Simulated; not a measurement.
KH2N: the gap from level to level

A database entry relaxed whole under PBEsol at zero pressure (P2_1/m, No. 11):

```xyz
8
Lattice="4.5405 0.0000 -0.0644 0.0000 3.7141 0.0000 -0.7096 0.0000 6.1066" Properties=species:S:1:pos:R:3 pbc="T T T"
K     0.7532    0.9285    1.8830
K     3.0777    2.7856    4.1592
H     0.8304    0.1343    5.3044
H     3.0005    1.9914    0.7378
H     3.0005    3.5798    0.7378
H     0.8304    1.7227    5.3044
N     0.7598    0.9285    4.6439
N     3.0712    2.7856    1.3983
```

Its volume is 12.85 Å³ an atom, -7.2 % against the entry's 13.86, a cell as deposited in COD (1965).

Single points on this cell with plane-wave PAW DFT (hybrids 420 eV; fermi-dirac occupations of width 0.020 eV; no moments): HSE06 on a 4×4×2 Γ-centred mesh; PBE0 on a 4×4×2 Γ-centred mesh. A PBEsol run on the same cell placed the band edges, to judge whether these meshes hold them.

Question: How do gap, pressure and charges move from level to level?

Answer: The runs give:

| level | gap (eV), or kind | pressure (GPa) | Bader charge of K (e) | Bader charge of H (e) | Bader charge of N (e) |
| --- | --- | --- | --- | --- | --- |
| HSE06 | 3.68 | -0.1 | +0.82 | +0.25 | -1.33 |
| PBE0 | 4.41 | -0.1 | +0.82 | +0.25 | -1.33 |

PBE0 keeps its exact exchange at long range, where HSE06 screens it, and its gap is wider by 0.73 eV on their common mesh.

Caveats: the relaxation kept the start's symmetry; HSE06 is read on its mesh and at the zone's corners, PBE0 on its mesh alone; the relaxed cell lies far from the entry, by an error of the functional or of the entry; hybrid pressures are good to a few tenths of a GPa; pressure is positive in compression.

Run times: 4 timed runs behind this (inputs of 8 atoms) took 30 s to 1.9 min of wall time each, on 2 threads of Intel Xeon Platinum 8488C (Sapphire Rapids). Launch command: `dft run input.yaml --threads 2 --pin off --max-ram 5632MiB --backend cpu --events-out ev --progress --plain --runs-dir out`. The hosts were shared, and the program was a development build.
